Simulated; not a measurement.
# TiHg: one atom moved over a plane

The calculation used DFT r2SCAN, scalar-relativistic, plane waves, PAW. Settings: plane waves to 500 eV, k-mesh 16×16×12 (Γ-centred), Gaussian smearing 0.15 eV. Spin–orbit coupling is left out, which can shift energies with elements as heavy as these. No spin polarisation. Energies are free energies at this smearing, counted from the undisturbed cell; pressure is positive in compression.

The starting cell (as given, not relaxed at this level; it stands at 0.2 GPa, and it needn't be the usual structure):

```
Ti Hg
1.0
     3.00900    0.00000    0.00000
     0.00000    3.00900    0.00000
     0.00000    0.00000    4.04100
Ti Hg
1 1
Cartesian
  1.5045 1.5045 2.0205
  0.0000 0.0000 0.0000
```

Atom 1 (Ti) is moved by p along (0.000, 1.000, 0.000) and q along (0.000, 0.000, 1.000) (Å), all else fixed. Points are written (p, q).

p was sampled at -0.300, -0.150, 0.000, 0.150, 0.300 and q at -0.300, -0.150, 0.000, 0.150, 0.300.

Where on the computed points is the energy highest, and how high?

At (-0.300, -0.300), (-0.300, 0.300), (0.300, -0.300), (0.300, 0.300): 0.45 eV/cell.

Away from (0, 0), which computed point is lowest?

(-0.150, 0.000), (0.150, 0.000): 0.03 eV/cell.

The map, in eV/cell:

```
 p \ q  -0.300  -0.150  0.000  0.150  0.300
-0.300    0.45    0.21   0.14   0.21   0.45
-0.150    0.31    0.10   0.03   0.10   0.31
 0.000    0.26    0.06   0.00   0.06   0.26
 0.150    0.31    0.10   0.03   0.10   0.31
 0.300    0.45    0.21   0.14   0.21   0.45
```

Cost: 9 of the runs behind this (r2SCAN single point; inputs of 2 atoms) took 29 s to 2.5 min of wall time each (median 72 s), on one thread of Arm Neoverse V2. Launch command: `dft run input.yaml --threads 1 --pin off --max-ram 2560MiB --backend cpu --events-out ev --progress --plain --runs-dir out`. The hosts were shared, and the program was a development build.
